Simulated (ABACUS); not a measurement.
NiTe (Imgreite):

```xyz
4
Lattice="3.9570 0.0000 0.0000 -1.9785 3.4269 0.0000 0.0000 0.0000 5.3540" Properties=species:S:1:pos:R:3 pbc="T T T"
Te    1.9785    1.1423    4.0155
Te    0.0000    2.2846    1.3385
Ni    0.0000    0.0000    2.6770
Ni    0.0000    0.0000    0.0000
```

- Program: ABACUS 3.10.1
- Task: single point
- Functional: PBE
- Potentials or basis: PseudoDojo NC SR 0.4.1 PBE standard
- Cutoff: 1333 eV
- Density cutoff: 5333 eV
- Basis: plane waves
- k mesh: 8 × 8 × 5
- Occupations: fermi-dirac, width 0.05 eV
- Spin: collinear spin, ferromagnetic start
- Starting moments: [0.0, 0.0, 1.0, 1.0] μB

On this cell: pressure 3.4 GPa; largest force under 0.003 eV/Å; net moment 0.00 μB per cell; band gap on the k mesh none (metal or under the smearing width).

The same run follows on a disturbed copy (atoms moved at random, drawn with an rms of 0.05 Å):

```
Te Ni
1.0
     3.95700    0.00000    0.00000
    -1.97850    3.42686    0.00000
     0.00000    0.00000    5.35400
Te Ni
2 2
Direct
  0.66987 0.33497 0.75842
  0.33364 0.65882 0.25850
  0.00269 0.00894 0.49649
  0.01088 0.00851 0.00461
```

Task: What changes?

Result: The energy (extrapolated to zero smearing) moves by +4.7 meV/atom; pressure 3.6 GPa; largest force 0.361 eV/Å; net moment 0.00 μB per cell; band gap on the k mesh none (metal or under the smearing width).

Forces in eV/Å, atoms in the order of the input:
```
Te   0.022  0.049 -0.111
Te  -0.048  0.316 -0.134
Ni   0.061 -0.198  0.295
Ni  -0.034 -0.167 -0.050
```

Stress tensor (GPa, compression positive):
```
 4.28  0.10 -0.03
 0.10  4.88 -0.17
-0.03 -0.17  1.59
```

Timing: of two timed runs behind this (PBE single point; inputs of 4 atoms), the shorter took 2 min of wall time and the longer 10 min, on 4 MPI ranks of Intel Xeon Platinum 8259CL (Skylake/Cascade Lake). Launch command: `OMP_NUM_THREADS=1 mpirun -np 4 abacus > log`. The hosts were shared, so the times are rough.
